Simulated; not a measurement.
ZrO2: the effect of functional

ZrO2:

```xyz
3
Lattice="0.0000 2.4931 2.4931 2.4931 0.0000 2.4931 2.4931 2.4931 0.0000" Properties=species:S:1:pos:R:3 pbc="T T T"
Zr    0.0000    0.0000    0.0000
O     3.7397    3.7397    3.7397
O     1.2466    1.2466    1.2466
```

Measurements of this composition are mostly on another form, of space group No. 14.

The cell isn't the ideal one: volume scaled by 0.94.

Alike in all runs:

```yaml
Program: an electronic-structure code
Task: single point
Potentials_or_basis: all-electron LAPW, scalar-relativistic
Basis_error_allowed: 0.002 eV/atom
k_mesh: 9 × 9 × 9
Occupations: fermi-dirac, width 0.05 eV
Spin: no spin polarisation
```

```tsv
functional	cutoff	gap on the mesh (eV)	pressure (GPa)
LDA	301 eV (chosen from the basis error)	3.46	6.9
PBEsol	302 eV (chosen from the basis error)	3.50	13.0
r2SCAN	302 eV (chosen from the basis error)	?	?
```

Q: What does the run with functional r2SCAN give?

A: gap on the mesh 4.13 eV; pressure 17.8 GPa.

Caveats: an odd mesh through Γ misses points on the zone boundary, where band edges often lie.

Wall time of the runs with 3 atoms in the input: PBEsol single point, 7 s; LDA single point, 7.8 s; r2SCAN single point, 9.7 s. They ran on 2 threads of Intel Xeon Platinum 8375C (Ice Lake). Each time covers all that its run computed. The hosts were shared, so the times are rough. The program was a development build.
